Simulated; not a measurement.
GaN: random displacements

These are results of DFT PBE, scalar-relativistic, plane waves, PAW, not measurements. Settings: plane waves to 420 eV, k-mesh 6×6×6 (Γ-centred), Gaussian smearing 0.05 eV. No spin polarisation. Energies are free energies at this smearing, counted from the undisturbed cell; pressure is positive in compression.

Reference structure (as given, not relaxed at this level; this zinc-blende form isn't the usual structure):

```xyz
8
Lattice="4.5070 0.0000 0.0000 0.0000 -4.5070 0.0000 0.0000 0.0000 -4.5070" Properties=species:S:1:pos:R:3 pbc="T T T"
Ga    0.0000   -2.2535   -2.2535
Ga    2.2535    0.0000   -2.2535
Ga    2.2535   -2.2535    0.0000
Ga    0.0000    0.0000    0.0000
N     3.3803   -3.3803   -3.3803
N     1.1268   -1.1268   -3.3803
N     1.1268   -3.3803   -1.1268
N     3.3803   -1.1268   -1.1268
```

The atoms are displaced (Å, in the unstrained cell):

| atom | ux | uy | uz |
| --- | --- | --- | --- |
| Ga1 | -0.088 | -0.033 | 0.109 |
| Ga2 | -0.223 | -0.223 | -0.556 |
| Ga3 | -0.056 | -0.131 | -0.014 |
| Ga4 | -0.703 | -0.171 | 0.239 |
| N5 | 0.682 | 0.275 | 0.008 |
| N6 | 0.130 | -0.081 | 0.105 |
| N7 | 0.077 | -0.041 | -0.119 |
| N8 | 0.182 | 0.406 | 0.228 |

Strain (Voigt, engineering shear): (-0.0077, -0.0098, -0.0038, -0.0023, 0.0072, -0.0017).

**Question.** What are the energy change, the stress and the forces?

**Answer.** ΔE = 3160.6 meV/atom; stress (xx, yy, zz, yz, xz, xy; compression positive) (47.48, 94.08, 132.13, 77.34, 41.79, 58.68) GPa.
```tsv
atom	Fx (eV/Å)	Fy	Fz
Ga1	4.45	8.18	13.44
Ga2	20.27	31.30	19.39
Ga3	-0.18	0.05	-0.91
Ga4	13.23	21.42	39.56
N5	-7.25	-8.23	-12.72
N6	-22.02	-28.65	-14.43
N7	1.48	-0.11	-0.24
N8	-9.98	-23.95	-44.08
```

Cost: 1 run of about 0.83 core-minutes, on Arm Neoverse V1 (shared hosts).